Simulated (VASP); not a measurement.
# ZrO2: single point with PBE

Crystal: ZrO2.

```
CELL_PARAMETERS angstrom
5.14870 0.00000 0.00000
0.00000 5.20230 0.00000
-0.84776 0.00000 5.25516
ATOMIC_POSITIONS crystal
Zr 0.26679 0.45607 0.72366
Zr 0.72504 0.96497 0.78780
Zr 0.70755 0.53841 0.28801
Zr 0.28521 0.03561 0.21036
O 0.05402 0.16897 0.84104
O 0.93426 0.67566 0.65630
O 0.94066 0.83913 0.15808
O 0.07568 0.32827 0.36315
O 0.42693 0.72790 0.99009
O 0.53684 0.22742 0.53059
O 0.54763 0.25817 0.03517
O 0.44601 0.76003 0.47374
```

The cell isn't the ideal one: grid = ENCUT=900 k=7x7x6 ISMEAR=0 SIGMA=0.05 PREC=Accurate EDIFF=1e-08 LREAL=False ADDGRID=False LASPH=True; atoms moved at random, drawn with an rms of 0.1 Å.

| Item | Value |
| --- | --- |
| Program | VASP 6.6.1 |
| Task | single point |
| Functional | PBE |
| Potentials or basis | VASP PAW PBE potentials, release 64 (Zr_sv, O) |
| Cutoff | 900 eV |
| k mesh | 7 × 7 × 6 |
| Occupations | gaussian, width 0.05 eV |
| Spin | no spin polarisation |

```yaml
Pressure: 7.0 GPa
Largest_force: 2.280 eV/Å
Band_gap_on_the_k_mesh: 3.32 eV, indirect (least direct gap 3.35 eV)
```

Forces on the atoms (eV/Å):
```
Zr  -0.046 -0.136 -1.444
Zr  -0.163 -1.325  0.588
Zr   1.899  0.647  1.082
Zr  -1.639  0.339  0.860
O    0.695  0.355  0.530
O   -0.668 -0.076 -0.121
O   -1.718 -1.045 -0.099
O   -0.881  0.315 -1.016
O    1.281  1.029 -0.347
O    0.696  1.298 -0.094
O    0.234 -0.556 -0.815
O    0.312 -0.845  0.874
```

Stress tensor (GPa, compression positive):
```
 4.24  0.72 -0.03
 0.72  9.08  0.03
-0.03  0.03  7.69
```

Levels at points of the mesh, in eV from the valence-band top:
```csv
k point,band 44,band 45,band 46,band 47,band 48,band 49,band 50,band 51,band 52,band 53
"(0.00, 0.00, 0.00)",-1.11,-0.69,-0.60,-0.40,0.00,3.67,4.12,4.42,4.73,4.87
"(0.00, 0.00, 0.50)",-1.18,-1.02,-0.89,-0.74,-0.46,3.96,4.08,4.29,4.49,5.05
```

It took 45 min on 1 thread of Intel(R) Xeon(R) Platinum 8488C (Sapphire Rapids), with other jobs on the host, peak memory 1.8 GiB.

Caveat: an odd mesh through Γ misses points on the zone boundary, where band edges often lie.
